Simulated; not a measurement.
Will it converge? K3As

K3As is taken as an experimental structure (space group P6_3/mmc), 8 atoms in the cell. Source: COD entry 1010297, which need not be the ambient phase.

```yaml
crystal:
  lattice:
    - [5.78200, 0.00000, 0.00000]
    - [-2.89100, 5.00736, 0.00000]
    - [0.00000, 0.00000, 10.22200]
  atoms:
    - { symbol: As, position: [0.33333, 0.66667, 0.25000] }
    - { symbol: As, position: [0.66667, 0.33333, 0.75000] }
    - { symbol: K, position: [0.00000, 0.00000, 0.25000] }
    - { symbol: K, position: [0.00000, 0.00000, 0.75000] }
    - { symbol: K, position: [0.33333, 0.66667, 0.58300] }
    - { symbol: K, position: [0.66667, 0.33333, 0.08300] }
    - { symbol: K, position: [0.33333, 0.66667, 0.91700] }
    - { symbol: K, position: [0.66667, 0.33333, 0.41700] }
```

Site labels below count the atoms in this order, from 1.

All numbers below come from an electronic-structure code, DFT, PBE, PAW, plane waves, scalar-relativistic.

- Plane-wave cutoff: 420 eV
- k-point mesh: 5×5×3 (Γ-centred)
- Occupations: Fermi–Dirac smearing, 0.03 eV
- Valence electrons: 84
- Spin: off

The starting density is a sum of atomic densities corrected by a trained network, so it is already close to self-consistency.

Gaps of semilocal functionals run low against measured ones.

Default run: converged in 7 iterations, with a gap of 0.19 eV on the k-mesh. The search for lower states is off, and runs that name a mixer don't switch to direct minimisation.

**Question.** What happens with fixed occupations (limit 50 iterations)?

**Answer.** Converged in 7 iterations: free energy unchanged, zero-width estimate shifted by -0.1 meV/atom, forces change by up to 0.001 eV/Å.

**Question.** What happens with Broyden, β 0.9, history 8, no preconditioner (limit 50 iterations)?

**Answer.** Converged in 6 iterations: the same free energy.

**Question.** What happens with Anderson, β 1.0, history 12, no preconditioner (limit 50 iterations)?

**Answer.** Converged in 6 iterations: the same free energy.

**Question.** What happens with Broyden, β 0.3, preconditioner Kerker (limit 50 iterations)?

**Answer.** Converged in 12 iterations: the same free energy.

**Question.** Outcome with direct minimisation (limit 150 iterations)?

**Answer.** Converged in 6 iterations: the same free energy.

**Question.** Rank these settings by the iterations they needed, fewest first.
A. Broyden, β 0.3, preconditioner Kerker
B. Anderson, β 1.0, history 12, no preconditioner
C. MSR1 mixing, preconditioner Resta

**Answer.** B (6), C (7), A (12).

Cost: 7 timed runs behind this (inputs of 8 atoms) took 9.2 to 32 s of wall time each (median 10 s), on 2 threads of Intel Xeon at 2.5 GHz (Skylake/Cascade Lake). Launch command: `dft run input.yaml --threads 2 --pin off --max-ram 5120MiB --backend cpu --events-out ev --progress --plain --runs-dir out`. The hosts were shared, and the program was a development build.
